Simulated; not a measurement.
BaO:

```
CELL_PARAMETERS angstrom
0.00000 2.75000 2.75000
2.75000 0.00000 2.75000
2.75000 2.75000 0.00000
ATOMIC_POSITIONS crystal
Ba 0.00000 0.00000 0.00000
O 0.50000 0.50000 0.50000
```

Base run:

```yaml
Program: an electronic-structure code
Functional: PBEsol
Potentials_or_basis: all-electron PAW datasets made for the crystal
Cutoff: 320 eV (chosen from the basis error)
k_mesh: 6 × 6 × 6
Occupations: fermi-dirac, width 0.05 eV
Spin: no spin polarisation
```

Its results: band gap on the k mesh 1.86 eV, direct; pressure -0.4 GPa.

Task: The run is repeated on the same cell with these changes: functional from PBEsol to HSE06; cutoff from 320 eV (chosen from the basis error) to 360 eV (chosen from the basis error). What comes out?

Result: Band gap on the k mesh 3.24 eV, direct; pressure 1.3 GPa.

HSE06 gives the wider gap, since exact exchange removes part of the self-interaction.

Caveats: spin-orbit coupling is left out, which moves the levels of the heavy elements.

A k mesh can miss the band edges.

Wall time of the runs with 2 atoms in the input: PBEsol single point, 1.9 s on 2 threads of Arm Neoverse V2; HSE06 single point, 1.9 min on one thread of AMD EPYC 7R43 (Zen 3). Each time covers all that its run computed. The hosts were shared, and the program was a development build.
